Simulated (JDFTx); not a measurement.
The system is SnS.

```
CELL_PARAMETERS angstrom
2.07400 -5.74000 0.00000
2.07400 5.74000 0.00000
0.00000 0.00000 4.17700
ATOMIC_POSITIONS crystal
Sn 0.12000 0.88000 0.75000
Sn 0.88000 0.12000 0.25000
S 0.34900 0.65100 0.75000
S 0.65100 0.34900 0.25000
```

Measurements of this composition are mostly on another form, of space group No. 62.

| Item | Value |
| --- | --- |
| Program | JDFTx 1.7.0 (patched build) |
| Task | relaxation of cell and atoms |
| Functional | LDA |
| Potentials or basis | PseudoDojo-SR-LDA-0.4.1-standard |
| Cutoff | 980 eV |
| Density cutoff | 7837 eV |
| k mesh | 3 × 3 × 3 |
| Occupations | fermi-dirac, width 0.05 eV |
| Spin | no spin polarisation |

At the start: pressure -5.5 GPa; volume 24.86 Å³/atom.

Question: How do energy, volume and symmetry change on relaxing?

Answer: Over 10 steps the energy falls by 62.6 meV/atom and the volume is 22.55 Å³/atom (-9.3 %); space group Cmcm (No. 63, to 0.05 Å).

The path:
```tsv
step	energy change (eV)	largest force (eV/Å)	pressure (GPa)	volume (Å³)
1	0.0000	0.5775	-5.53	99.45
2	-0.0666	0.3976	-4.57	97.99
3	-0.1951	0.2632	-1.90	93.74
4	-0.2429	0.1286	-0.04	90.50
5	-0.2484	0.0763	-0.17	90.33
6	-0.2497	0.0433	-0.22	90.47
7	-0.2502	0.0117	0.03	90.22
8	-0.2503	0.0039	0.02	90.21
9	-0.2503	0.0020	0.01	90.22
10	-0.2503	0.0018	0.00	90.22
```

Final structure:
```
CELL_PARAMETERS angstrom
1.98109 -5.64510 0.00000
1.98109 5.64510 0.00000
0.00000 0.00000 4.03344
ATOMIC_POSITIONS crystal
Sn 0.12841 0.87159 0.75000
Sn 0.87159 0.12841 0.25000
S 0.36061 0.63939 0.75000
S 0.63939 0.36061 0.25000
```

Caveat: the k mesh is coarse (spacing up to 0.54 Å⁻¹), so the values aren't converged; the plane waves are those of the starting cell, so after so large a change of volume the result is rough.

Run time: the LDA cell relaxation behind this (4 atoms in its input) needed 10 min of wall time on one thread of Arm Neoverse V1. Launch command: `jdftx -c 1 -i SnS.in -o SnS.out`. The host was shared with other jobs, which can slow a run.
